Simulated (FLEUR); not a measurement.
# PdRh (R-3m) in FLEUR: notebook

The runs below take PdRh through band structure, equation of state, with LDA.

Program: FLEUR MaX-R8.1 (later development tree). These are calculated values, not measurements. Logs are shortened: lines on timing, memory, paths and dates and some standing lists are left out, and cuts for length are marked.

## Step 1: The crystal as given

Symmetry: R-3m, No. 166, trigonal system. Conventional cell: a = 2.758 Å, b = 2.758 Å, c = 13.486 Å, α = 90.00°, β = 90.00°, γ = 120.00°. Pd (site symmetry -3m) has 6 Rh at 2.75 Å and 6 Pd at 2.76 Å as nearest neighbours. Rh (site symmetry -3m) has 6 Pd at 2.75 Å and 6 Rh at 2.76 Å as nearest neighbours.

The cell comes from a database or a generator and needn't be the stable form of this composition.

## Step 2: Band structure, LDA

inp.xml

```xml
<?xml version="1.0" encoding="UTF-8" standalone="no"?>
<fleurInput fleurInputVersion="0.39">
   <comment>
      PdRh                                                                                                
   </comment>
   <calculationSetup>
      <cutoffs Kmax="4.1" Gmax="12.7" GmaxXC="12.7" numbands="0"/>
      <scfLoop itmax="60" minDistance="0.00001" maxIterBroyd="15" imix="Anderson" alpha="0.05" precondParam="0.0" spinf="2.0" sdNocoIR="T"/>
      <coreElectrons ctail="T" frcor="F" kcrel="0" coretail_lmax="0"/>
      <xcFunctional name="vwn" relativisticCorrections="F"/>
      <magnetism jspins="1"/>
      <soc l_soc="F" theta="0.0" phi="0.0" spav="F"/>
      <expertModes spex="0" secvar="F"/>
      <geometryOptimization l_f="F" forcealpha="1.0" forcemix="BFGS" epsdisp="0.00001" epsforce="0.00001"/>
      <ldaU l_linMix="F" mixParam="0.05" spinf="1.0"/>
   </calculationSetup>
   <cell>
      <bzIntegration valenceElectrons="35.0" mode="hist" fermiSmearingEnergy="0.00183747">
         <kPointListSelection listName="default-1"/>
         <!-- k-points included here -->
         <xi:include xmlns:xi="http://www.w3.org/2001/XInclude" href="kpts.xml"> </xi:include>
      </bzIntegration>
      <!-- symmetry operations included here -->
      <xi:include xmlns:xi="http://www.w3.org/2001/XInclude" href="sym.xml"> </xi:include>
      <bulkLattice scale="1.0">
         <bravaisMatrix>
[... 35 lines left out ...]
         <lo type="SCLO" l="0" n="4" eDeriv="0"/>
         <lo type="SCLO" l="1" n="4" eDeriv="0"/>
         <lo type="SCLO" l="1" n="4" eDeriv="1"/>
         <lo type="SCLO" l="2" n="4" eDeriv="2"/>
         <lo type="SCLO" l="3" n="4" eDeriv="2"/>
      </species>
   </atomSpecies>
   <atomGroups>
      <atomGroup species="Palladium (Pd)">
         <relPos label="                   1">.0000000000 .0000000000 .0000000000</relPos>
         <force calculate="T" relaxXYZ="TTT"/>
      </atomGroup>
      <atomGroup species="Rhodium (Rh)">
         <relPos label="                   2">1.000/2.000 1.000/2.000 1.000/2.000</relPos>
         <force calculate="T" relaxXYZ="TTT"/>
      </atomGroup>
   </atomGroups>
   <output dos="F" band="F" slice="F">
      <checks vchk="F" cdinf="F"/>
      <bandDOS minEnergy="-.5*Htr" maxEnergy="0.5*Htr" sigma="0.015" storeEVData="T"/>
      <vacuumDOS vacdos="F" integ="F" star="F" nstars="0" locx1="0.0" locy1="0.0" locx2="0.0" locy2="0.0" nstm="0" tworkf="0.0"/>
      <unfoldingBand unfoldBand="F" supercellX="1" supercellY="1" supercellZ="1"/>
      <plotting iplot="0" polar="F">
         <plot TwoD="T" vec1="  1.0  0.0  0.0" vec2="  0.0  1.0  0.0" vec3="  0.0  0.0  1.0" zero="  0.0  0.0  0.0" file="plot"/>
      </plotting>
      <chargeDensitySlicing numkpt="0" minEigenval="0.0" maxEigenval="0.0" nnne="0" pallst="F"/>
      <specialOutput eonly="F"/>
      <moessbauerParams electricFieldGradient="T" isomerShift="T" coreHyperfine="T" valenceHyperfine="T"/>
      <magneticCircularDichroism mcd="F" energyLo="-10.0" energyUp="0.0"/>
   </output>
  <!-- We include the file relax.xml here to enable relaxations (see documentation) -->
  <xi:include xmlns:xi="http://www.w3.org/2001/XInclude" href="relax.xml"> <xi:fallback/> </xi:include>
</fleurInput>
```

crystal.txt

```
PdRh
&input cartesian=F /
1.3792149729  0.7962901359  4.4952460509
-1.3792149729  0.7962901359  4.4952460509
0.0000000000  -1.5925802718  4.4952460509
1.8897261246
1.0 1.0 1.0

2
46 0.0000000000  0.0000000000  0.0000000000
45 0.5000000000  0.5000000000  0.5000000000

&kpt div1=11 div2=11 div3=11 gamma=T /
```

inp.xml (bands)

```
<?xml version="1.0" encoding="UTF-8" standalone="no"?>
<fleurInput fleurInputVersion="0.39">
   <comment>
      PdRh                                                                                                
   </comment>
   <calculationSetup>
      <cutoffs Kmax="4.1" Gmax="12.7" GmaxXC="12.7" numbands="0"/>
      <scfLoop itmax="60" minDistance="0.00001" maxIterBroyd="15" imix="Anderson" alpha="0.05" precondParam="0.0" spinf="2.0" sdNocoIR="T"/>
      <coreElectrons ctail="T" frcor="F" kcrel="0" coretail_lmax="0"/>
      <xcFunctional name="vwn" relativisticCorrections="F"/>
      <magnetism jspins="1"/>
      <soc l_soc="F" theta="0.0" phi="0.0" spav="F"/>
      <expertModes spex="0" secvar="F"/>
      <geometryOptimization l_f="F" forcealpha="1.0" forcemix="BFGS" epsdisp="0.00001" epsforce="0.00001"/>
      <ldaU l_linMix="F" mixParam="0.05" spinf="1.0"/>
   </calculationSetup>
   <cell>
      <bzIntegration valenceElectrons="35.0" mode="hist" fermiSmearingEnergy="0.00183747">
         <kPointListSelection listName="path-1"/>
         <!-- k-points included here -->
         <xi:include xmlns:xi="http://www.w3.org/2001/XInclude" href="kpts.xml"> </xi:include>
      </bzIntegration>
      <!-- symmetry operations included here -->
      <xi:include xmlns:xi="http://www.w3.org/2001/XInclude" href="sym.xml"> </xi:include>
      <bulkLattice scale="1.0">
         <bravaisMatrix>
[... 34 lines left out ...]
         <energyParameters s="5" p="5" d="4" f="4"/>
         <lo type="SCLO" l="0" n="4" eDeriv="0"/>
         <lo type="SCLO" l="1" n="4" eDeriv="0"/>
         <lo type="SCLO" l="1" n="4" eDeriv="1"/>
         <lo type="SCLO" l="2" n="4" eDeriv="2"/>
         <lo type="SCLO" l="3" n="4" eDeriv="2"/>
      </species>
   </atomSpecies>
   <atomGroups>
      <atomGroup species="Palladium (Pd)">
         <relPos label="                   1">.0000000000 .0000000000 .0000000000</relPos>
         <force calculate="T" relaxXYZ="TTT"/>
      </atomGroup>
      <atomGroup species="Rhodium (Rh)">
         <relPos label="                   2">1.000/2.000 1.000/2.000 1.000/2.000</relPos>
         <force calculate="T" relaxXYZ="TTT"/>
      </atomGroup>
   </atomGroups>
   <output dos="F" band="T" slice="F">
      <checks vchk="F" cdinf="F"/>
      <bandDOS minEnergy="-.5*Htr" maxEnergy="0.5*Htr" sigma="0.015" storeEVData="T"/>
      <vacuumDOS vacdos="F" integ="F" star="F" nstars="0" locx1="0.0" locy1="0.0" locx2="0.0" locy2="0.0" nstm="0" tworkf="0.0"/>
      <unfoldingBand unfoldBand="F" supercellX="1" supercellY="1" supercellZ="1"/>
      <plotting iplot="0" polar="F">
         <plot TwoD="T" vec1="  1.0  0.0  0.0" vec2="  0.0  1.0  0.0" vec3="  0.0  0.0  1.0" zero="  0.0  0.0  0.0" file="plot"/>
      </plotting>
      <chargeDensitySlicing numkpt="0" minEigenval="0.0" maxEigenval="0.0" nnne="0" pallst="F"/>
      <specialOutput eonly="F"/>
      <moessbauerParams electricFieldGradient="T" isomerShift="T" coreHyperfine="T" valenceHyperfine="T"/>
      <magneticCircularDichroism mcd="F" energyLo="-10.0" energyUp="0.0"/>
   </output>
  <!-- We include the file relax.xml here to enable relaxations (see documentation) -->
  <xi:include xmlns:xi="http://www.w3.org/2001/XInclude" href="relax.xml"> <xi:fallback/> </xi:include>
</fleurInput>
```

Potentials or basis: all-electron, FLAPW.

Run with:

```bash
$ inpgen -f crystal.txt -profile fastHighL
$ # inp.xml edited to the form shown
$ fleur_MPI
$ fleur_MPI   # second run, on inp.xml (bands)
```

What it wrote:

```text
Welcome to FLEUR        (www.flapw.de)
      MaX-Release 8.1          (www.max-centre.eu)

 ========== k-point set info ==========
 Selected k-point list: default-1
 k-point list type: mesh
 11 x 11 x 11
 Number of k points: 146

 ------------Calculation Setup---------------------------
 Number of MPI-tasks      :            1
 Number of PE/node        :            1
 Number of OMP-threads    :            1
 Most efficient MPI parallelization for:
           1           2          73         146
 Additional eigenvalue parallelization possible
 Number of basis functions:          314
 Approximate size of matrices (H+S) per k-point:         0.001 GB
 --------------------------------------------------------
 Iteration:     1   Distance:      16.76623458 me/bohr^3
 Iteration:     2   Distance:      14.50679504 me/bohr^3
 Iteration:     3   Distance:       5.29643753 me/bohr^3
 Iteration:     4   Distance:       4.65712764 me/bohr^3
 Iteration:     5   Distance:       5.23218470 me/bohr^3
 Iteration:     6   Distance:       0.97216991 me/bohr^3
 Iteration:     7   Distance:       0.93216519 me/bohr^3
 Iteration:     8   Distance:       0.10174747 me/bohr^3
 Iteration:     9   Distance:       0.12206123 me/bohr^3
 Iteration:    10   Distance:       0.02813519 me/bohr^3
 Iteration:    11   Distance:       0.02766714 me/bohr^3
 Iteration:    12   Distance:       0.01099916 me/bohr^3
 Iteration:    13   Distance:       0.00098123 me/bohr^3
 Iteration:    14   Distance:       0.00163196 me/bohr^3
 Iteration:    15   Distance:       0.00011516 me/bohr^3
 Iteration:    16   Distance:       0.00008576 me/bohr^3
 Iteration:    17   Distance:       0.00007717 me/bohr^3
 Iteration:    18   Distance:       0.00003212 me/bohr^3
 Iteration:    19   Distance:       0.00001074 me/bohr^3
 Iteration:    20   Distance:       0.00000256 me/bohr^3

 ********************************************************************
 Run finished successfully
 Stop message:
   all done
 ********************************************************************
```

Run time: 2.2 min. Hardware: 1 thread of Arm Neoverse V2, shared host; peak memory 0.07 GiB.

What came out:

- Free energy: -267299.4447 eV
- Band gap along the path: none (metal or under the smearing width)
- Valence electrons inside the program's atomic spheres: Pd 16.62; Rh 15.44 (radii Pd 2.41, Rh 2.41 bohr)

Levels at the corners of the path, in eV from the Fermi level:
```tsv
point	band 13	band 14	band 15	band 16	band 17	band 18	band 19	band 20	band 21	band 22
Γ	-2.87	-2.82	-2.82	-1.17	-1.17	0.27	0.27	0.79	7.47	15.69
L	-2.69	-2.17	-1.95	-1.17	-0.18	0.71	3.47	3.99	8.87	9.43
B1	-2.90	-2.47	-1.47	-1.33	-0.20	0.17	6.16	6.40	7.47	7.60
B	-2.90	-2.47	-1.47	-1.33	-0.20	0.17	6.16	6.40	7.47	7.60
Z	-2.81	-2.76	-2.33	-2.33	-1.42	-1.42	-0.54	-0.54	14.13	14.65
Γ	-2.87	-2.82	-2.82	-1.17	-1.17	0.27	0.27	0.79	7.47	15.69
X	-3.03	-2.48	-1.54	-1.17	-0.33	0.13	6.02	6.42	7.52	8.51
Q	-3.03	-2.48	-1.54	-1.17	-0.33	0.13	6.02	6.42	7.52	8.51
F	-2.92	-0.21	0.06	0.32	0.63	0.77	0.77	3.09	7.42	10.90
P1	-2.81	-1.09	-0.24	-0.06	0.03	0.70	2.27	2.75	7.39	11.87
Z	-2.81	-2.76	-2.33	-2.33	-1.42	-1.42	-0.54	-0.54	14.13	14.65
L	-2.69	-2.17	-1.95	-1.17	-0.18	0.71	3.47	3.99	8.87	9.43
P	-2.81	-1.09	-0.24	-0.06	0.03	0.70	2.27	2.75	7.39	11.87
```

Core levels (eV from the Fermi level):
```
atom                                                                                                                             levels
1 Pd  1s1/2 -24121.3, 2s1/2 -3521.2, 2p1/2 -3268.1, 2p3/2 -3109.0, 3s1/2 -633.7, 3p1/2 -533.7, 3p3/2 -505.9, 3d3/2 -328.2, 3d5/2 -322.6
2 Rh  1s1/2 -22992.7, 2s1/2 -3330.2, 2p1/2 -3085.0, 2p3/2 -2940.6, 3s1/2 -591.3, 3p1/2 -495.3, 3p3/2 -470.4, 3d3/2 -299.7, 3d5/2 -294.8
```

## Step 3: Equation of state, LDA, 13.92 Å³/atom (volume scaled by 0.94)

Changes to inp.xml since step 2:

```diff
@@ -6,3 +6,3 @@
    <calculationSetup>
-      <cutoffs Kmax="4.1" Gmax="12.7" GmaxXC="12.7" numbands="0"/>
+      <cutoffs Kmax="4.19" Gmax="13.0" GmaxXC="13.0" numbands="0"/>
       <scfLoop itmax="60" minDistance="0.00001" maxIterBroyd="15" imix="Anderson" alpha="0.05" precondParam="0.0" spinf="2.0" sdNocoIR="T"/>
@@ -24,3 +24,3 @@
       <xi:include xmlns:xi="http://www.w3.org/2001/XInclude" href="sym.xml"> </xi:include>
-      <bulkLattice scale="1.0">
+      <bulkLattice scale="0.9795861087">
          <bravaisMatrix>
@@ -34,3 +34,3 @@
       <species name="Palladium (Pd)" element="Pd" atomicNumber="46">
-         <mtSphere radius="2.41" gridPoints="797" logIncrement="0.016"/>
+         <mtSphere radius="2.34" gridPoints="797" logIncrement="0.016"/>
          <atomicCutoffs lmax="10" lnonsphr="10"/>
@@ -51,3 +51,3 @@
       <species name="Rhodium (Rh)" element="Rh" atomicNumber="45">
-         <mtSphere radius="2.41" gridPoints="797" logIncrement="0.016"/>
+         <mtSphere radius="2.34" gridPoints="797" logIncrement="0.016"/>
          <atomicCutoffs lmax="10" lnonsphr="10"/>
```

Potentials or basis: all-electron, FLAPW.

Run with:

```bash
$ inpgen -f crystal.txt -profile fastHighL
$ # inp.xml edited to the form shown
$ fleur_MPI
```

Run time: 2.2 min. Hardware: 1 thread of Arm Neoverse V2, shared host; peak memory 0.08 GiB.

Results (log left out):

| Property | Result |
| --- | --- |
| Free energy | -267299.5680 eV |
| Band gap on the k mesh | none (metal or under the smearing width) |
| Valence electrons inside the program's atomic spheres | Pd 16.47; Rh 15.30 (radii Pd 2.34, Rh 2.34 bohr) |

## Step 4: Equation of state, LDA, 14.22 Å³/atom (volume scaled by 0.96)

Changes to inp.xml since step 3:

```diff
@@ -24,3 +24,3 @@
       <xi:include xmlns:xi="http://www.w3.org/2001/XInclude" href="sym.xml"> </xi:include>
-      <bulkLattice scale="0.9795861087">
+      <bulkLattice scale="0.9864848297">
          <bravaisMatrix>
```

Run with:

```bash
$ inpgen -f crystal.txt -profile fastHighL
$ # inp.xml edited to the form shown
$ fleur_MPI
```

Run time: 2.1 min. Hardware: 1 thread of Arm Neoverse V2, shared host; peak memory 0.09 GiB.

The run converged. Its results:

```yaml
Free_energy: -267299.5420 eV
Band_gap_on_the_k_mesh: none (metal or under the smearing width)
Valence_electrons_inside_the_program's_atomic_spheres: Pd 16.45; Rh 15.27 (radii Pd 2.34, Rh 2.34 bohr)
```

## Step 5: Equation of state, LDA, 14.81 Å³/atom

Changes to inp.xml since step 4:

```diff
@@ -24,3 +24,3 @@
       <xi:include xmlns:xi="http://www.w3.org/2001/XInclude" href="sym.xml"> </xi:include>
-      <bulkLattice scale="0.9864848297">
+      <bulkLattice scale="1.0000000000">
          <bravaisMatrix>
```

Run with:

```bash
$ inpgen -f crystal.txt -profile fastHighL
$ # inp.xml edited to the form shown
$ fleur_MPI
```

Wall time 2.4 min (1 thread of Arm Neoverse V2, shared host); peak memory 0.09 GiB.

Results (log left out):

- Free energy: -267299.4413 eV
- Band gap on the k mesh: none (metal or under the smearing width)
- Valence electrons inside the program's atomic spheres: Pd 16.39; Rh 15.21 (radii Pd 2.34, Rh 2.34 bohr)

## Step 6: Equation of state, LDA, 15.40 Å³/atom (volume scaled by 1.04)

Changes to inp.xml since step 5:

```diff
@@ -24,3 +24,3 @@
       <xi:include xmlns:xi="http://www.w3.org/2001/XInclude" href="sym.xml"> </xi:include>
-      <bulkLattice scale="1.0000000000">
+      <bulkLattice scale="1.0131594038">
          <bravaisMatrix>
```

Potentials or basis: all-electron, FLAPW.

Run with:

```bash
$ inpgen -f crystal.txt -profile fastHighL
$ # inp.xml edited to the form shown
$ fleur_MPI
```

Wall time 2.5 min (1 thread of Arm Neoverse V2, shared host); peak memory 0.09 GiB.

It converged, with:

```
Free energy                                           : -267299.2888 eV
Band gap on the k mesh                                : none (metal or under the smearing width)
Valence electrons inside the program's atomic spheres : Pd 16.35; Rh 15.17 (radii Pd 2.34, Rh 2.34 bohr)
```

## Step 7: Equation of state, LDA, 15.70 Å³/atom (volume scaled by 1.06)

Changes to inp.xml since step 6:

```diff
@@ -24,3 +24,3 @@
       <xi:include xmlns:xi="http://www.w3.org/2001/XInclude" href="sym.xml"> </xi:include>
-      <bulkLattice scale="1.0131594038">
+      <bulkLattice scale="1.0196128224">
          <bravaisMatrix>
```

Run with:

```bash
$ inpgen -f crystal.txt -profile fastHighL
$ # inp.xml edited to the form shown
$ fleur_MPI
```

It took 2.6 min on 1 thread of Arm Neoverse V2, shared host; peak memory 0.09 GiB.

Results (log left out):

```yaml
Free_energy: -267299.1973 eV
Band_gap_on_the_k_mesh: none (metal or under the smearing width)
Valence_electrons_inside_the_program's_atomic_spheres: Pd 16.33; Rh 15.15 (radii Pd 2.34, Rh 2.34 bohr)
```

## Step 8: Equation of state, LDA

Potentials or basis: all-electron, FLAPW.

No new run: the results of the series are fitted here.

What came out:

| Property | Result |
| --- | --- |
| Equilibrium volume | 13.68 Å³/atom (rough: see the caveat) |
| Bulk modulus at fixed shape and positions | 271 GPa (rough) |

Energy against volume, from the lowest point:
```tsv
volume (Å³/atom)	energy (meV/atom)
13.922	0.00
14.218	12.99
14.811	63.33
15.403	139.57
15.699	185.34
```

Caveat: the minimum lies near or beyond the end of the volumes run; the cell was scaled at fixed shape and fractional positions, which overstates the stiffness of a crystal with free parameters, most of all of layers and chains.
